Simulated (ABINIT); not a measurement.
# Nb (Im-3m) in ABINIT: further runs

The runs below take Nb through band structure, equation of state, with PBEsol, BP86+D2, rPW86PBE.

Everything below comes from runs of ABINIT 10.8.3 (patched build). Logs are shortened: lines on timing, memory, paths and dates and some standing lists are left out, and cuts for length are marked. The log counts tension as positive stress, the text compression.

**Measured values to compare with.**

“Pressure effects on the electronic structure and superconductivity of (TaNb)0.67(HfZrTi)0.33 high entropy alloy”, 2019, arxiv:1910.08312 quotes, for a bulk crystal of Nb: bulk modulus 169 GPa.

The runs below are set against these values where they give the same quantity.

## 1. The crystal as given

The structure is cubic, space group Im-3m (No. 229). Conventional cell: a = 3.328 Å, b = 3.328 Å, c = 3.328 Å, α = 90.00°, β = 90.00°, γ = 90.00°. Nb (site symmetry m-3m) has 8 Nb at 2.88 Å as nearest neighbours.

## 2. Band structure, PBEsol

Input file run.abi:

```
# Datasets: ground state, then fixed potential
ndtset 2

# Pseudopotentials
pp_dirpath "./"
pseudos "Nb.upf"

# Structure
acell 5.4462775076 5.4462775076 5.4462775076
rprim
    -0.5773502692     0.5773502692     0.5773502692
     0.5773502692    -0.5773502692     0.5773502692
     0.5773502692     0.5773502692    -0.5773502692
ntypat 1
znucl 41
natom 1
typat 1
xred
     0.0000000000     0.0000000000     0.0000000000

# Plane-wave basis
ecut 41.0

# Exchange and correlation
ixc -116133

# Bands and occupations
occopt 3
tsmear 0.05 eV

# SCF cycle
nstep 100

# Output
iomode 3
prtwf 0
prteig 0
prtebands 0
prtden1 1

# Dataset 1
kptopt1 1
ngkpt1 11 11 11
nshiftk1 1
shiftk1 0.0 0.0 0.0
nband1 11
tolvrs1 1.0e-10

# Dataset 2: bands along G-H-N-G-P-H
iscf2 -2
getden2 1
nband2 17
nbdbuf2 4
tolwfr2 1.0e-11
kptopt2 -5
ndivsm2 8
prteig2 1
prtvol2 -3
kptbounds2
     0.0000000000     0.0000000000     0.0000000000
     0.5000000000    -0.5000000000     0.5000000000
     0.0000000000     0.0000000000     0.5000000000
     0.0000000000     0.0000000000     0.0000000000
     0.2500000000     0.2500000000     0.2500000000
     0.5000000000    -0.5000000000     0.5000000000
```

Potentials or basis: PseudoDojo NC SR PBEsol v0.4.1 standard.

The run is started by

```console
$ abinit run.abi > log 2>&1
```

run.abo:

```text
.Version 10.8.3 of ABINIT
 DATASET    1 : space group Im -3 m (#229); Bravais cI (body-center cubic)
================================================================================
 Values of the parameters that define the memory need for DATASET  1.
     intxc =       0    ionmov =       0      iscf =       7    lmnmax =       6
     lnmax =       6     mgfft =      32  mpssoang =       3    mqgrid =    3001
     natom =       1  nloc_mem =       1    nspden =       1   nspinor =       1
    nsppol =       1      nsym =      48    n1xccc =    2501    ntypat =       1
    occopt =       3   xclevel =       2
       mpw =        1573          nfft =       32768          nkpt =          56
================================================================================
================================================================================

 DATASET    2 : space group Im -3 m (#229); Bravais cI (body-center cubic)
================================================================================
 Values of the parameters that define the memory need for DATASET  2.
     intxc =       0    ionmov =       0      iscf =      -2    lmnmax =       6
     lnmax =       6     mgfft =      32  mpssoang =       3    mqgrid =    3001
     natom =       1  nloc_mem =       1    nspden =       1   nspinor =       1
    nsppol =       1      nsym =      48    n1xccc =    2501    ntypat =       1
    occopt =       3   xclevel =       2
       mpw =        1576          nfft =       32768          nkpt =          48
================================================================================
================================================================================

--------------------------------------------------------------------------------
------------- Echo of variables that govern the present computation ------------
--------------------------------------------------------------------------------
 -outvars: echo values of preprocessed input variables --------
            acell      5.4462775076E+00  5.4462775076E+00  5.4462775076E+00 Bohr
              amu      9.29063800E+01
             ecut      4.10000000E+01 Hartree
           getden1          0
           getden2          1
             iscf1          7
             iscf2         -2
              ixc     -116133
           jdtset        1    2
           kptopt1          1
           kptopt2         -5
         kptrlatt       11    0    0      0   11    0      0    0   11
          kptrlen1     5.99090526E+01
          kptrlen2     3.00000000E+01
            natom           1
            nband1         11
            nband2         17
           nbdbuf1          0
           nbdbuf2          4
           ndtset           2
           ndivsm1          0
           ndivsm2          8
            ngfft          32      32      32
             nkpt1         56
             nkpt2         48
            nstep         100
             nsym          48
           ntypat           1
           occopt           3
        prtebands           0
           prteig1          0
           prteig2          1
           prtvol1          0
           prtvol2         -3
            prtwf           0
            rprim     -5.7735026920E-01  5.7735026920E-01  5.7735026920E-01
                       5.7735026920E-01 -5.7735026920E-01  5.7735026920E-01
                       5.7735026920E-01  5.7735026920E-01 -5.7735026920E-01
           shiftk1     0.00000000E+00  0.00000000E+00  0.00000000E+00
           shiftk2     5.00000000E-01  5.00000000E-01  5.00000000E-01
          spgroup         229
           tolvrs1     1.00000000E-10
           tolvrs2     0.00000000E+00
           tolwfr1     0.00000000E+00
           tolwfr2     1.00000000E-11
           tsmear      1.83746611E-03 Hartree
            typat      1
            znucl       41.00000

================================================================================
[... 154 lines left out ...]
electrons: {nelect:   1.30000000E+01, charge:   0.00000000E+00, occopt:   3.00000000E+00, tsmear:   1.83746611E-03, }
meta: {optdriver: 0, ionmov: 0, optcell: 0, iscf: -2, paral_kgb: 0, }
...

 mkfilename : getden/=0, take file _DEN from output of DATASET   1.

 Real(R)+Recip(G) space primitive vectors, cartesian coordinates (Bohr,Bohr^-1):
 R(1)= -3.1444098  3.1444098  3.1444098  G(1)=  0.0000000  0.1590124  0.1590124
 R(2)=  3.1444098 -3.1444098  3.1444098  G(2)=  0.1590124  0.0000000  0.1590124
 R(3)=  3.1444098  3.1444098 -3.1444098  G(3)=  0.1590124  0.1590124  0.0000000
 Unit cell volume ucvol=  1.2435905E+02 bohr^3
 Angles (23,13,12)=  1.09471221E+02  1.09471221E+02  1.09471221E+02 degrees

 getcut: wavevector=  0.0000  0.0000  0.0000  ngfft=  32  32  32
         ecut(hartree)=     41.000   => boxcut(ratio)=   2.04041
--------------------------------------------------------------------------------

================================================================================
 Non-SCF case, kpt    1 (  0.00000  0.00000  0.00000), residuals and eigenvalues=
  6.18E-12  2.22E-12  6.09E-12  2.76E-12  2.06E-12  3.80E-12  1.15E-12  1.85E-12
  1.10E-12  5.93E-12  8.17E-12  1.57E-12  5.05E-12  1.14E-08  4.12E-07  5.22E-08
  3.94E-07
 -1.4828E+00 -5.7793E-01 -5.7793E-01 -5.7793E-01  2.9577E-01  5.2603E-01
  5.2603E-01  5.2603E-01  6.3007E-01  6.3007E-01  1.0352E+00  1.0352E+00
  1.0352E+00  1.4215E+00  1.4215E+00  1.5222E+00  1.5222E+00
 Non-SCF case, kpt    2 (  0.04545 -0.04545  0.04545), residuals and eigenvalues=
  2.35E-12  3.26E-12  9.70E-12  1.66E-12  9.16E-12  1.75E-12  7.16E-12  7.44E-12
  8.65E-12  2.51E-12  9.74E-12  4.54E-12  7.61E-12  5.07E-09  5.76E-07  2.46E-07
  1.12E-04
 -1.4824E+00 -5.7935E-01 -5.7856E-01 -5.7856E-01  3.0191E-01  5.2537E-01
  5.2537E-01  5.2880E-01  6.2090E-01  6.3318E-01  1.0437E+00  1.0458E+00
  1.0458E+00  1.3521E+00  1.4318E+00  1.5156E+00  1.5157E+00
[... 308 lines left out ...]
 Non-SCF case, kpt   47 (  0.47500 -0.42500  0.47500), residuals and eigenvalues=
  1.59E-12  1.99E-12  2.88E-12  6.06E-12  2.78E-12  5.28E-12  1.51E-12  7.01E-12
  4.20E-12  1.85E-12  1.75E-12  8.40E-12  1.34E-12  2.15E-12  4.58E-12  2.18E-12
  6.28E-04
 -1.4688E+00 -6.1022E-01 -6.1022E-01 -6.0858E-01  3.8374E-01  3.8374E-01
  6.8189E-01  7.0694E-01  7.0694E-01  8.4743E-01  8.4743E-01  8.5786E-01
  1.1933E+00  1.2504E+00  1.2504E+00  1.3283E+00  1.7153E+00
 Non-SCF case, kpt   48 (  0.50000 -0.50000  0.50000), residuals and eigenvalues=
  6.14E-12  4.83E-12  4.55E-12  4.97E-12  8.38E-13  2.10E-12  3.19E-12  4.31E-12
  3.54E-12  8.65E-12  9.92E-12  2.14E-12  2.72E-12  8.08E-11  1.11E-09  9.36E-11
  2.31E-06
 -1.4686E+00 -6.1006E-01 -6.1006E-01 -6.1006E-01  3.7987E-01  3.7987E-01
  7.1386E-01  7.1386E-01  7.1386E-01  8.3864E-01  8.3864E-01  8.3864E-01
  1.1772E+00  1.2567E+00  1.2567E+00  1.3203E+00  1.7476E+00

--- !ResultsGS
iteration_state: {dtset: 2, }
comment   : Summary of ground state results
lattice_vectors:
- [ -3.1444098,   3.1444098,   3.1444098, ]
- [  3.1444098,  -3.1444098,   3.1444098, ]
- [  3.1444098,   3.1444098,  -3.1444098, ]
lattice_lengths: [   5.44628,    5.44628,    5.44628, ]
lattice_angles: [109.471, 109.471, 109.471, ] # degrees, (23, 13, 12)
lattice_volume:   1.2435905E+02
convergence: {deltae:  0.000E+00, res2:  0.000E+00, residm:  9.977E-12, diffor:  0.000E+00, }
etotal    :  -6.22510939E+01
entropy   :   0.00000000E+00
fermie    :   5.11169105E-01
cartesian_stress_tensor: null
pressure_GPa: null
xred      :
- [  0.0000E+00,   0.0000E+00,   0.0000E+00, Nb]
cartesian_forces: null
force_length_stats: {min: null, max: null, mean: null, }
...

 Integrated electronic density in atomic spheres:
 ------------------------------------------------
 Atom  Sphere_radius  Integrated_density
    1        2.00000          9.41267565
================================================================================

 ----iterations are completed or convergence reached----

 Mean square residual over all n,k,spin=   43.087E-13; max=  99.774E-13
 reduced coordinates (array xred) for    1 atoms
       0.000000000000      0.000000000000      0.000000000000

 cartesian coordinates (angstrom) at end:
    1      0.00000000000000     0.00000000000000     0.00000000000000
 length scales=  5.446277507600  5.446277507600  5.446277507600 bohr
              =  2.882045939320  2.882045939320  2.882045939320 angstroms
 Eigenvalues (hartree) for nkpt=  48  k points:
 kpt#   1, nband= 17, wtk=  1.00000, kpt=  0.0000  0.0000  0.0000 (reduced coord)
  -1.48276   -0.57793   -0.57793   -0.57793    0.29577    0.52603    0.52603    0.52603
   0.63007    0.63007    1.03521    1.03521    1.03521    1.42154    1.42154    1.52220
   1.52220
 kpt#   2, nband= 17, wtk=  1.00000, kpt=  0.0455 -0.0455  0.0455 (reduced coord)
  -1.48243   -0.57935   -0.57856   -0.57856    0.30191    0.52537    0.52537    0.52880
   0.62090    0.63318    1.04373    1.04576    1.04576    1.35210    1.43179    1.51565
   1.51573
 kpt#   3, nband= 17, wtk=  1.00000, kpt=  0.0909 -0.0909  0.0909 (reduced coord)
  -1.48148   -0.58329   -0.58039   -0.58039    0.31953    0.52426    0.52426    0.53703
   0.59652    0.64195    1.06590    1.07597    1.07597    1.25100    1.46262    1.49101
   1.49101
 kpt#   4, nband= 17, wtk=  1.00000, kpt=  0.1364 -0.1364  0.1364 (reduced coord)
  -1.48001   -0.58888   -0.58329   -0.58329    0.34625    0.52480    0.52480    0.55048
   0.56335    0.65445    1.09494    1.12127    1.12127    1.15915    1.44361    1.44361
   1.51381
 kpt#   5, nband= 17, wtk=  1.00000, kpt=  0.1818 -0.1818  0.1818 (reduced coord)
[... 161 lines left out ...]
   0.67378    0.89072    0.89072    0.89270    1.21535    1.21535    1.28236    1.39937
   1.57373
 kpt#  46, nband= 17, wtk=  1.00000, kpt=  0.4500 -0.3500  0.4500 (reduced coord)
  -1.46941   -0.61067   -0.61067   -0.60446    0.39497    0.39497    0.62140    0.69117
   0.69117    0.86801    0.86801    0.88215    1.23413    1.23413    1.23662    1.35278
   1.64403
 kpt#  47, nband= 17, wtk=  1.00000, kpt=  0.4750 -0.4250  0.4750 (reduced coord)
  -1.46880   -0.61022   -0.61022   -0.60858    0.38374    0.38374    0.68189    0.70694
   0.70694    0.84743    0.84743    0.85786    1.19326    1.25036    1.25036    1.32834
   1.71534
 kpt#  48, nband= 17, wtk=  1.00000, kpt=  0.5000 -0.5000  0.5000 (reduced coord)
  -1.46858   -0.61006   -0.61006   -0.61006    0.37987    0.37987    0.71386    0.71386
   0.71386    0.83864    0.83864    0.83864    1.17724    1.25670    1.25670    1.32026
   1.74763

== END DATASET(S) ==============================================================
================================================================================

 -outvars: echo values of variables after computation  --------
            acell      5.4462775076E+00  5.4462775076E+00  5.4462775076E+00 Bohr
           etotal1    -6.2251093853E+01
            fcart1    -0.0000000000E+00 -0.0000000000E+00 -0.0000000000E+00
            rprim     -5.7735026920E-01  5.7735026920E-01  5.7735026920E-01
                       5.7735026920E-01 -5.7735026920E-01  5.7735026920E-01
                       5.7735026920E-01  5.7735026920E-01 -5.7735026920E-01
           strten1     2.6150076386E-04  2.6150076386E-04  2.6150076386E-04
                       0.0000000000E+00  0.0000000000E+00  0.0000000000E+00
 Calculation completed.
```

It took 39 s on 1 thread of Intel Xeon Platinum 8259CL at 2.50GHz (Skylake/Cascade Lake), shared host; peak memory 0.09 GiB.

What came out:

```
Free energy                                           : -1693.9386 eV
Pressure                                              : -7.7 GPa
Band gap on the k mesh                                : none (metal or under the smearing width)
Valence electrons inside the program's atomic spheres : Nb 9.41 (radii [1.0584] Å)
```

Levels at the corners of the path, in eV from the Fermi level:
| point | band 4 | band 5 | band 6 | band 7 | band 8 | band 9 |
| --- | --- | --- | --- | --- | --- | --- |
| Γ | -29.64 | -5.86 | 0.40 | 0.40 | 0.40 | 3.24 |
| H | -30.51 | -3.57 | -3.57 | 5.52 | 5.52 | 5.52 |
| N | -29.65 | -3.61 | -1.56 | 2.22 | 3.26 | 3.92 |
| Γ | -29.64 | -5.86 | 0.40 | 0.40 | 0.40 | 3.24 |
| P | -30.28 | -1.04 | -1.04 | -1.04 | 4.05 | 4.05 |
| H | -30.51 | -3.57 | -3.57 | 5.52 | 5.52 | 5.52 |

(Continued in part 2 of 2.)
